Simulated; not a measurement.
EuGe2:

```
CELL_PARAMETERS angstrom
4.35825 0.00000 0.00000
-2.17913 3.77436 0.00000
0.00000 0.00000 4.29063
ATOMIC_POSITIONS crystal
Eu 0.00000 0.00000 0.00000
Ge 0.33333 0.66667 0.48427
Ge 0.66667 0.33333 0.51573
```

The cell comes from a database or a generator and needn't be the stable form of this composition.

```yaml
Program: an electronic-structure code
Task: single point
Functional: PBE
Potentials_or_basis: built-in PAW
Cutoff: "420 eV (not typed: the program's choice for these potentials)"
k_mesh: 7 × 7 × 6
Occupations: fermi-dirac, width 0.05 eV
Spin: collinear spin, ferromagnetic start
Starting_moments: "[7.0, 0.0, 0.0] μB"
```

On this cell: pressure 0.7 GPa; largest force 0.003 eV/Å; net moment 6.92 μB per cell; site moments Eu +6.73; Ge -0.01 μB; band gap on the k mesh none (metal or under the smearing width).

The same run follows on a disturbed copy (atoms moved at random, drawn with an rms of 0.05 Å):

```xyz
3
Lattice="4.3583 0.0000 0.0000 -2.1791 3.7744 0.0000 0.0000 0.0000 4.2906" Properties=species:S:1:pos:R:3 pbc="T T T"
Eu   -0.0060   -0.0069    0.0223
Ge   -0.0375    2.5021    2.0532
Ge    2.1378    1.2347    2.1901
```

Question: What does the disturbed cell give?

Answer: The energy (extrapolated to zero smearing) moves by +2.3 meV/atom; pressure 0.7 GPa; largest force 0.235 eV/Å; net moment 6.91 μB per cell; site moments Eu +6.72; Ge -0.01 μB; band gap on the k mesh none (metal or under the smearing width).

Forces on the atoms (eV/Å):
```
Eu  -0.093 -0.032 -0.214
Ge   0.022 -0.043  0.103
Ge   0.070  0.075  0.110
```

Stress tensor (GPa, compression positive):
```
 1.31 -0.05  0.04
-0.05  1.56  0.02
 0.04  0.02 -0.76
```

Caveats: spin-orbit coupling is left out, which moves the levels of the heavy elements; without U or exact exchange the f levels are misplaced, which can close gaps and shift moments and volumes.

Cost: of two timed runs behind this (PBE single point; inputs of 3 atoms), the shorter took 11 s of wall time and the longer 58 s, on 2 threads of Arm Neoverse V1. Launch command: `dft run input.yaml --threads 2 --pin off --max-ram 5120MiB --backend cpu --events-out ev --progress --plain --runs-dir out`. The hosts were shared with other jobs. The program was a development build.
